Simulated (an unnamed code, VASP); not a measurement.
**B28P27 (start site: B_i (4-fold void)) in two plane-wave programs**

Aim: how closely do two programs agree when they are given the same cell, functional and k mesh? The cell is taken from a series of runs on this material, whose earlier steps may have relaxed, scaled, displaced or heated it; both programs get it as it stands.

Calculated with the unnamed code; plane waves, with VASP 6.6.1 beside it; r2SCAN.

## 1. Set-up

The cell holds 55 atoms: 28 B and 27 P. Its edges and angles: a = 9.623 Å, b = 9.623 Å, c = 9.623 Å, α = 60.0°, β = 60.0°, γ = 60.0°. It derives from BP (BP (F-43m)). Nearest the centre at fractional (0.750, 0.083, 0.750): B28 at 0.83 Å, B24 at 1.93 Å, B19 at 1.93 Å, B21 at 1.93 Å, B3 at 2.02 Å, P54 at 2.30 Å, P48 at 2.31 Å, P55 at 2.31 Å. The cell carries charge +3.

Coordinates:

```xyz
55
Lattice="0.0000 6.8046 6.8046 6.8046 0.0000 6.8046 6.8046 6.8046 0.0000" Properties=species:S:1:pos:R:3 pbc="T T T"
B     6.7979    0.0130    6.8099
B     9.0551    2.2713    6.8098
B    11.3075    4.5661    6.8320
B     9.0638    6.8092    2.2723
B     4.5255    2.2710    2.2786
B     6.7978    4.5426    2.2797
B    11.3306    6.8163    4.5378
B     6.7926    2.2740    4.5409
B     9.0554    4.5422    4.5382
B     0.0170    2.2489    2.2376
B     9.0624    4.5335    9.0778
B    11.3412    6.8122    9.0786
B     2.2968    2.2483    4.5149
B     4.5290    4.5401    4.5435
B     6.8216    6.7738    4.5156
B    11.3337    9.0814    6.8069
B     6.7908    4.5400    6.8070
B     9.0622    6.8118    6.7994
B    13.5658   11.3635   11.3803
B     9.0616    6.8137   11.3564
B    11.3168    9.1143   11.3821
B     9.0679   11.3840    6.8469
B     4.4923    6.8066    6.8463
B     6.7601    9.1135    6.8258
B    11.2968   11.3837    9.0736
B     6.7855    6.8132    9.0794
B     9.0615    9.0895    9.0803
B     6.1484    9.7295    5.1951
P     3.4125    3.4140    3.4047
P     5.6649    5.6671    3.4052
P     7.9445    7.9389    3.4022
P     5.6697    3.4111    5.6787
P     7.9416    5.6679    5.6820
P    10.2172    7.9423    5.6811
P     7.9414    3.4146    7.9362
P    10.1882    5.6967    7.9631
P    12.4698    7.9430    7.9351
P     3.3980    5.6797    5.6726
P     5.6841    7.8412    5.6616
P     8.0406   10.1979    5.6593
P     5.6731    5.6804    7.9482
P     7.9437    7.9390    7.9390
P    10.2027   10.2093    7.9474
P     7.9440    5.6727   10.2059
P    10.2112    7.9385   10.2058
P    12.4895   10.1994   10.1110
P     3.3866    7.9613    7.9598
P     5.6398   10.2428    7.9764
P     7.9212   12.4962    7.9595
P     5.6689    7.9521   10.2193
P     7.9319   10.2156   10.2193
P    10.1915   12.4962   10.2291
P     7.9319    7.9520   12.4837
P    10.1732   10.2429   12.5107
P    12.4451   12.5138   12.5098
```

## 2. The unnamed code: single point, r2SCAN

The unnamed code runs on its PAW soft_1 files.

With cell and atoms fixed, the geometry can't cause a difference; cores, projectors, grids and the points listed under the comparison can.

input.yaml reads:

```yaml
crystal:
  checkpoint: "../qp3_M2.relax.run"
  host: checkpoint
total_charge: 3
basis:
  ecutwfc: 500
  xc_grid: 2
hamiltonian:
  xc: r2scan
  pseudopotentials: { kind: paw, paw: { folder: soft_1 } }
kpoints:
  mp_grid: { grid: [2, 2, 2], shift: [0.5, 0.5, 0.5] }
magnetization:
  spin_polarized: true
  initial_magnetization: 2
  spin_locking: { lock_magnetization: hard }
scf:
  occupations: { method: fixed }
  max_iter: 100
output:
  forces: true
  eigenvalues: true
  charged_corrections:
    epsilon: 9.31
    static_epsilon: 9.42
    defect_position: [0.75, 0.083333, 0.75]
  eigenstates: { localisation: true }
  populations: true
  efg: {}
checkpoint:
  read: "../qp3_M2.relax.run"
  write: "../qp3_M2.point.run"
  compress: false
  write_wavefunctions: false
  write_every: 100000
```

Run with:

```
$ dft run input.yaml --threads 4 --pin off --max-ram 7536MiB --backend cpu --events-out ev --progress --plain --runs-dir out
```

Numbers of over 12 decimals in the logs are rounded to 6 here.

The program printed:

```text
Warning: This run holds its total moment fixed (magnetization.spin_locking.lock_magnetization: hard) and mixes its density by anderson or broyden (scf.mixing.algorithm, typed or taken by auto). Slabs with a fixed moment have converged under broyden above another state at the same moment, at the default mixing steps and at smaller ones, and under scf.lower_state_search: standard, light or off a state that such a mixer [...]
crystal.checkpoint: the structure is that of <dir>, a `relax` run, at its step 14: its result, under r2scan at a charge of 3 e; 55 atoms read, 0 with a starting moment; crystal.structure_sha256 for this input is
Engine: dft, x86_64-unknown-linux-gnu
Pseudopotentials: kind: paw
Pseudopotential: B, paw, valence charge 3, recommended cutoff 500 eV (meta_gga), soft_1/B.paw
Pseudopotential: P, paw, valence charge 5, recommended cutoff 500 eV (meta_gga), soft_1/P.paw
Functional definition: r2SCAN
  parameter k0 = 0.174
  parameter k1 = 0.065
  parameter a1 = 4.9479
  exchange = r2scan_x(k0 = k0, k1 = k1, a1 = a1)
  correlation = r2scan_c
Crystal: 55 atoms, lattice volume = 630.129 Å³
Basis set: ecut = 500 eV, 16049 PW (Γ), exchange–correlation on 144×144×144 points (8 copies of the dense FFT grid, shifted against one another)
Bands: 164, of which v1, the nominal top of the filled ones, is band 108 counted from 1 (107 counted from 0)
Symmetry: 1 space group operations
Space group: P1 (ITA 1), of the structure as read, at distance tolerance 8.6e-5 Å
Magnetic group: BNS 1.1 (UNI 1), of the structure as read, at distance tolerance 8.6e-5 Å
k-points: 4 of 8 (time reversal used)
Non-local potential: B, projectors of the file, l = 0: 2, l = 1: 2, l = 2: 1
Non-local potential: P, projectors of the file, l = 0: 2, l = 1: 2, l = 2: 1
PAW form: soft (Blöchl's): semilocal exchange-correlation on the pseudo side does not see the compensation charge
PAW frozen core: B, regenerated for the run's functional (the file was generated under x = pbe(κ = 0.804, μ = 0.219515), c = pbe(β = 0.066725))
PAW frozen core: P, regenerated for the run's functional (the file was generated under x = pbe(κ = 0.804, μ = 0.219515), c = pbe(β = 0.066725))
PAW one-centre angular grid: B, 302 points (default); XC on 223 of its mesh's 2233 points in the sphere
PAW one-centre angular grid: P, 302 points (default); XC on 160 Gauss nodes
Initial density: read from a saved state, or passed on in memory by an earlier SCF of this step, an earlier step, the calling program or the single point that the run made first
Stability of the state it starts from, as read at its close in the collinear treatment: not read, because the mixer in use, unlike msr1, does not test its closes by its own steps (another_mixer); its run was given moments
Starting moments: Σ|m| = 2 μB on 55 of 55 sites; this step starts from the density that it was given
Initial wavefunctions: those read from a saved state, or passed on in memory by an earlier step or the calling program
Functional: x = r2scan, c = r2scan; τ floored in thin density (d = 2e-4 eV/Å³)
SCF iter   1: F=—  HF=-24929.720151 eV  |F-HF|=—  |Δ(HF+E_count)|=         —  Δρ=3.98e-7 (↑3.98e-7 ↓3.97e-7)  dr2=3.92e-9  dr2_τ=1.21e-11  dr2_m=4.71e-11  M=2.000 μB ∫|m|=2.107 μB  β_m=1.20  ethr=5.78e-12  ⟨swp⟩=3.9  Hψ=3063  notcnv=0
preconditioner: auto → Resta (q_TF=auto, 2.282 Å⁻¹)  ε∞=4.7  [insulator: Δε(μ)=0.129 eV  Ē_g=11.374 eV  n_scr=136 (ndim 8)  ℏωp=21.7 eV  f_vac=0.000  ε∞_Penn≈4.7]
spin=Collinear: Resta preconditioning applied to the charge; magnetization (m = ρ↑ − ρ↓) channel mixes plain (no charge-response kernel on spin).
SCF iter   2: F=-24929.720151 eV  HF=-24929.720151 eV  |F-HF|=9.68e-10  |Δ(HF+E_count)|=  9.53e-10  Δρ=3.06e-7 (↑3.06e-7 ↓3.00e-7)  dr2=2.28e-9  dr2_τ=6.67e-12  dr2_m=8.87e-12  M=2.000 μB ∫|m|=2.107 μB  ethr=1.82e-12  ⟨swp⟩=2.5  Hψ=2139  notcnv=0
SCF 1 converged in 2 iterations: F = -24929.720151 eV  dr2 = 2.28e-9
  greatest PAW one-centre occupation: 0.766 electrons in one spin orbital (limit 2), on the P atom at site 39 (counted from 0), in its partial waves of l = 0
this state was not tested for a lower state beside it, because the mixer in use, unlike msr1, does not test its closes by its own steps (another_mixer; see scf.mixing.algorithm and scf.lower_state_search)
SCF converged after 2 iterations
Magnetization: 2.0000 μB (109.0000 up, 107.0000 down)
Absolute magnetization: 2.1096 μB (∫|ρ↑−ρ↓|, with the PAW one-centre terms)
[...]
--- Charged-cell corrections in eV (Makov–Payne, q = +3.000 e, ε = 9.310 of the electrons, 9.420 with the ions) ---
  F (periodic)     = -24929.720151  (uncorrected; the corrections below are reported, never added to it)
  E_corr1          = +2.344829  (monopole, q²α_M/2εL)
  F Makov-Payne    = n/a  (the rows are of the electrons' constant alone; dft place-levels tells what screens the charge)
  no potential alignment in this run, which stands beside a crystal: run the host's input off dft write-host-input, and read the two finished runs by dft place-levels (neither reads a slab, a wire or a sheet, whose cell leaves a vacuum)
--- Band table (eV; the first three rows and the last of 8) ---
  k-point 0 ↑: bands = [... 104 lower, 8.1302, 8.2685, 8.5320, 9.0980, 9.1140, 9.9336, 10.8414, 10.8937, ... 52 higher]
  k-point 1 ↑: bands = [... 104 lower, 7.8939, 8.0542, 8.4860, 8.6901, 8.9742, 10.5577, 11.1352, 11.5075, ... 52 higher]
  k-point 2 ↑: bands = [... 104 lower, 7.8965, 8.0523, 8.4847, 8.6878, 8.9721, 10.5581, 11.1378, 11.5036, ... 52 higher]
  k-point 3 ↓: bands = [... 104 lower, 7.9666, 8.1718, 8.5759, 8.8866, 10.3725, 10.6035, 11.1247, 11.6184, ... 52 higher]
--- Löwdin populations: 55 sites ---
  site symbol       q [e]    m [muB]
     0      B      3.5981     0.0313
     1      P      4.2437     0.0180
     2      B      3.5986     0.0300
     3      P      4.2434     0.0193
     4      B      3.6045     0.0381
     5      P      4.2447     0.0178
     6      B      3.5939     0.0262
     7      P      4.2486     0.0190
     8      B      3.5989     0.0299
     9      P      4.2442     0.0178
    10      B      3.5982     0.0314
    11      P      4.2437     0.0179
    12      B      3.5989     0.0297
    13      P      4.2442     0.0179
    14      B      3.5956     0.0301
    15      P      4.2477     0.0132
    16      B      3.5986     0.0298
    17      P      4.2434     0.0192
    18      B      3.6140     0.0383
    19      P      4.2498     0.0112
    20      B      3.6037     0.0334
    21      P      4.1166     0.0115
    22      B      3.6043     0.0319
    23      P      4.1204     0.0062
[...]
47      P      4.2438     0.0187
    48      B      3.5807     0.0261
    49      P      4.2479     0.0192
    50      B      3.5865     0.0185
    51      P      4.2412     0.0457
    52      B      3.5860     0.0203
    53      P      4.2397     0.0475
    54      B      3.1174     0.6359
  spilling = 0.008566 (of n_electrons = 216.000000)
```

Run time: 52 s. Hardware: 4 threads of Intel Xeon Platinum 8375C at 2.90GHz (Ice Lake), shared host; peak memory 3 GiB.

## 3. VASP: single point, r2SCAN

The same cell, functional and mesh now go to VASP, with its own data sets.

Lines of VASP's logs that name or quote its potential files are left out.

INCAR reads:

```
SYSTEM = B28P27
PREC = Accurate
ENCUT = 460
EDIFF = 1E-06
NELM = 200
ISMEAR = 0
SIGMA = 0.01
LREAL = Auto
ALGO = Normal
METAGGA = R2SCAN
LASPH = .TRUE.
NELECT = 216
NBANDS = 152
ISPIN = 2
MAGMOM = 0.02 0.02 0.02 0.02 0.02 0.02 0.02 0.02 0.02 0.02 0.02 0.02 0.02 0.02 0.02 0.02 0.02 0.02 0.01 0.01 0.01 0.01 0.01 0.01 0.01 0.01 0.01 0.28 0.01 0.01 0.01 0.01 0.01 0.01 0.01 0.01 0.01 0.01 0.01 0.01 0.01 0.01 0.01 0.01 0.01 0.01 0.01 0.03 0.01 0.01 0.01 0.01 0.01 0.02 0.03
LORBIT = 11
LWAVE = .FALSE.
LCHARG = .FALSE.
ISIF = 2
ISYM = 0
NUPDOWN = 2
GGA_COMPAT = .FALSE.
LMIXTAU = .TRUE.
KPAR = 4
```

POSCAR reads:

```
B28P27
1.0
    0.0000000000      6.8045562257      6.8045562257
    6.8045562257      0.0000000000      6.8045562257
    6.8045562257      6.8045562257      0.0000000000
B P
28 27
Direct
    0.0018360575      0.9989450371      0.0000719537
    0.0019077999      0.9988619911      0.3318780323
    0.0066565229      0.9973798707      0.6643726242
    0.0012982856      0.3326372487      0.9993867345
    0.0017679141      0.3330932080      0.3319788994
    0.0018004745      0.3332265575      0.6657851112
    0.0017242365      0.6651463948      0.9999955550
    0.0016414290      0.6656966737      0.3325494890
    0.0018344316      0.6650984005      0.6656823328
    0.3284212523      0.0004203478      0.0020804142
    0.3342465199      0.9998251944      0.3319936490
    0.3343122063      0.9998852208      0.6668184318
    0.3281921379      0.3353127061      0.0022211409
    0.3346771025      0.3330369253      0.3325398872
    0.3282958012      0.3353197591      0.6671818604
    0.3346722796      0.6656712261      0.9999355284
    0.3347922950      0.6655741829      0.3324012370
    0.3342670883      0.6649809398      0.6667961157
    0.6744001643      0.9980490385      0.9955815052
    0.6692926426      0.9996433905      0.3320574485
    0.6745223163      0.9982002273      0.6649147245
    0.6732991723      0.3329198836      0.9996966299
    0.6731259546      0.3330107813      0.3271746159
    0.6744956941      0.3286335634      0.6648322753
    0.6731157251      0.6603418488      0.9998362429
    0.6691898557      0.6651203978      0.3320858250
    0.6692780702      0.6651678011      0.6665153770
    0.6448690122      0.1185977661      0.7849763672
    0.2502963312      0.2500652100      0.2514317409
    0.2503706611      0.2500532970      0.5824632086
    0.2495846513      0.2504103305      0.9171127278
    0.2513064179      0.5832348292      0.2499934739
    0.2504413748      0.5845852769      0.5825140608
    0.2502836626      0.5846093336      0.9169146630
    0.2505224224      0.9157834556      0.2512813248
    0.2550899379      0.9151673874      0.5820959164
    0.2504425707      0.9157091303      0.9168569330
    0.5844815362      0.2491642672      0.2502054395
    0.5745173968      0.2575165261      0.5778271513
    0.5743725517      0.2573233709      0.9243188578
    0.5845747594      0.5834995080      0.2502251366
    0.5830115390      0.5837088101      0.5836997749
    0.5844601802      0.5834872509      0.9159048911
    0.5830269924      0.9168297971      0.2506292093
    0.5829279328      0.9169246500      0.5837201172
    0.5746762885      0.9112337875      0.9242313243
    0.9210351100      0.2487385560      0.2489609397
    0.9243393904      0.2478721662      0.5809496111
    0.9210419053      0.2486851060      0.9154110015
    0.9186849365      0.5831421261      0.2499588725
    0.9187282848      0.5831074560      0.5825619152
    0.9209879072      0.5822915692      0.9154601528
    0.9187839632      0.9158302195      0.2498481060
    0.9244126445      0.9141668726      0.5808877223
    0.9242672149      0.9141793550      0.9147641172
```

KPOINTS reads:

```
Points of the shifted mesh
8
Reciprocal
 0.2500000000  0.2500000000  0.2500000000 1
 0.2500000000  0.2500000000  0.7500000000 1
 0.2500000000  0.7500000000  0.2500000000 1
 0.2500000000  0.7500000000  0.7500000000 1
 0.7500000000  0.2500000000  0.2500000000 1
 0.7500000000  0.2500000000  0.7500000000 1
 0.7500000000  0.7500000000  0.2500000000 1
 0.7500000000  0.7500000000  0.7500000000 1
```

PAW data sets: B and P (PBE family, release 64).

Run with:

```
$ mpirun -np 8 vasp_std
```

The program printed:

```text
[banner, memory and clock lines left out]
running    8 mpi-ranks, on    1 nodes
[...]
|                                                                             |
|           W    W    AA    RRRRR   N    N  II  N    N   GGGG   !!!           |
|           W    W   A  A   R    R  NN   N  II  NN   N  G    G  !!!           |
|           W    W  A    A  R    R  N N  N  II  N N  N  G       !!!           |
|           W WW W  AAAAAA  RRRRR   N  N N  II  N  N N  G  GGG   !            |
|           WW  WW  A    A  R   R   N   NN  II  N   NN  G    G                |
|           W    W  A    A  R    R  N    N  II  N    N   GGGG   !!!           |
|                                                                             |
|     For optimal performance we recommend to set                             |
|       NCORE = 2 up to number-of-cores-per-socket                            |
|     NCORE specifies how many cores store one orbital (NPAR=cpu/NCORE).      |
|     This setting can greatly improve the performance of VASP for DFT.       |
[...]
DAV:   5    -0.539961570239E+03   -0.30020E-01   -0.29942E-01  6032   0.110E+00BRMIX: very serious problems
 the old and the new charge density differ
 old charge density:   219.00000 new  216.00000
BRMIX: very serious problems
 the old and the new charge density differ
 old charge density:   219.00000 new  216.00000
BRMIX: very serious problems
 the old and the new charge density differ
 old charge density:   219.00000 new  216.00000
BRMIX: very serious problems
 the old and the new charge density differ
 old charge density:   219.00000 new  216.00000
    0.416E+01
DAV:   6    -0.512574508013E+03    0.27387E+02   -0.26032E+01  5480   0.109E+01    0.250E+01
DAV:   7    -0.484521449330E+03    0.28053E+02   -0.65966E+00  6160   0.609E+00    0.513E+00
DAV:   8    -0.489333382184E+03   -0.48119E+01   -0.98341E+00  5216   0.755E+00    0.286E+00
DAV:   9    -0.491772735408E+03   -0.24394E+01   -0.12225E+00  5376   0.323E+00    0.203E+00
[...]
DAV:  18    -0.491838225538E+03   -0.41949E-05   -0.92043E-07  3168   0.286E-03    0.246E-03
DAV:  19    -0.491838227822E+03   -0.22836E-05   -0.39160E-07  3112   0.189E-03    0.161E-03
DAV:  20    -0.491838228427E+03   -0.60568E-06   -0.12546E-07  2992   0.105E-03
   1 F= -.49183823E+03 E0= -.49183762E+03  d E =-.122085E-02  mag=     2.0000
```

Parts of OUTCAR (step 3):

```text
  FREE ENERGIE OF THE ION-ELECTRON SYSTEM (eV)
  ---------------------------------------------------
  free  energy   TOTEN  =      -491.8382284274 eV

  energy  without entropy=     -491.8370075726  energy(sigma->0) =     -491.83761800

 magnetization (x)
# of ion       s       p       d       tot
------------------------------------------
    1        0.002   0.020   0.000   0.022
    2        0.002   0.018   0.000   0.020
    3        0.006   0.018   0.000   0.024
    4        0.002   0.015   0.000   0.016
    5        0.002   0.019   0.000   0.021
    6        0.002   0.020   0.000   0.022
    7        0.002   0.018   0.000   0.020
    8        0.001   0.020   0.000   0.021
    9        0.002   0.018   0.000   0.019
   10        0.004   0.022   0.000   0.025
   11        0.002   0.018   0.000   0.021
   12        0.002   0.019   0.000   0.021
   13        0.004   0.021   0.000   0.025
[...]
--------------------------------------------------
tot          0.122   1.086   0.000   1.208

[... 1 further part left out ...]
```

The run ends at a pressure of -8.06 GPa, with forces up to 0.066 eV/Å.

## 4. Side by side

Known differences besides the potentials themselves: VASP starts from the moments at which the unnamed code ended; VASP keeps PBE cores, the unnamed code makes them for the functional; fixed occupations in the unnamed code, narrow Gaussian smearing in VASP; the cutoff is 500 eV in the unnamed code and 460 eV in VASP (PREC = Accurate, projectors in real space); site moments are counted in spheres of each program's own size. Total energies have different zeros and are not compared.

Both answers:

```csv
quantity,unnamed code,VASP,difference
"total moment, fixed by the input (μB)",2.00,2.00,0.00
moment on B28 (μB),0.28,0.35,-0.07
```

The largest component of a force difference here is 64 meV/Å. The cell carries a charge of +3 e against a uniform background, so its pressure also hangs on how the neutralising background is counted, and in a defect's cell a gap may be the spacing between its levels.

## 5. Results

```json
{
  "r.m.s. force difference (single point, r2SCAN)": "22 meV/Å"
}
```

The r.m.s. force difference is 22 meV/Å (single point, r2SCAN), beyond the 12 meV/Å picked in this series as the mark of a large difference. What causes the difference of the single point, r2SCAN pair stays open here. Such differences can come from data sets, numerical settings and the points named under the comparisons, not from the functional's error against experiment.

[Lines on the potential files, build, host, timing and source positions are cut from VASP's logs without a mark.]

[Logs are printed without paths, hosts, clocks, repeated set-up lines and the standing remarks that a program may print on its own settings, such as how far it seeks lower states.]

[Hosts, paths, dates, database ids (printed as entryN), source tags and the programs' standing remarks are cut or masked in the printed files.]

[VASP runs that did not converge can be left out without a line of their own.]
